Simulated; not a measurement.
**Sc2Al: a vibration from a frozen displacement**

The calculation used DFT PBEsol, scalar-relativistic, plane waves, PAW. Settings: plane waves to 420 eV, k-mesh 12×12×8 (Γ-centred), Gaussian smearing 0.15 eV. No spin polarisation. Energies are free energies at this smearing, counted from the undisturbed cell; pressure is positive in compression.

The undisturbed cell (relaxed at this level; it needn't be the usual structure):

```
Sc Al
1.0
     4.85090    0.00000    0.00000
    -2.42545    4.20100    0.00000
     0.00000    0.00000    6.08545
Sc Al
4 2
Direct
  0.00000 0.00000 0.00000
  0.00000 0.00000 0.50000
  0.33333 0.66667 0.75000
  0.66667 0.33333 0.25000
  0.33333 0.66667 0.25000
  0.66667 0.33333 0.75000
```

Every Sc atom is moved by x along the Cartesian unit vector (-0.500, -0.866, 0.000); the cell and all other atoms stay fixed. The cell's volume is 124.01 Å³; the moved atoms weigh 179.824 u together and the others 53.963 u.

| x (Å) | ΔE (meV/cell) | total force on the moved atoms along the move (eV/Å) | pressure (GPa) |
| --- | --- | --- | --- |
| -0.1000 | 63.59 | 1.2758 | 0.2143 |
| -0.0500 | 15.86 | 0.6349 | 0.0638 |
| 0.0000 | 0.00 | 0.0000 | 0.0136 |
| 0.0250 | 3.96 | -0.3170 | 0.0261 |
| 0.0750 | 35.72 | -0.9542 | 0.1265 |

Problem. What frequency belongs to this motion?

Solution. The force constant is k = −dF/dx = 12.686 eV/Å², from the parabola through x = -0.0500, 0 and 0.0250. In every cell the moved atoms swing against the rest, so the mass is μ = m₁m₂/(m₁ + m₂) = 41.507 u, and ν̃ = 521.5 cm⁻¹ × √(|k|/μ) = 288 cm⁻¹. The pattern needn't be a normal mode: ν̃² is then a weighted mean of the squared nonzero frequencies at the zone centre of this cell, so it lies between the lowest and the highest of them.

Problem. How far does the harmonic law reach?

Solution. At x = -0.100 Å, kx²/2 = 63.43 meV against the computed 63.59 meV (+0.2 %): the well is still close to harmonic there.

In a metal these slopes depend on the k mesh and the smearing.

Cost: 5 runs of about 5.9 core-minutes in all, on Arm Neoverse V2 (shared hosts).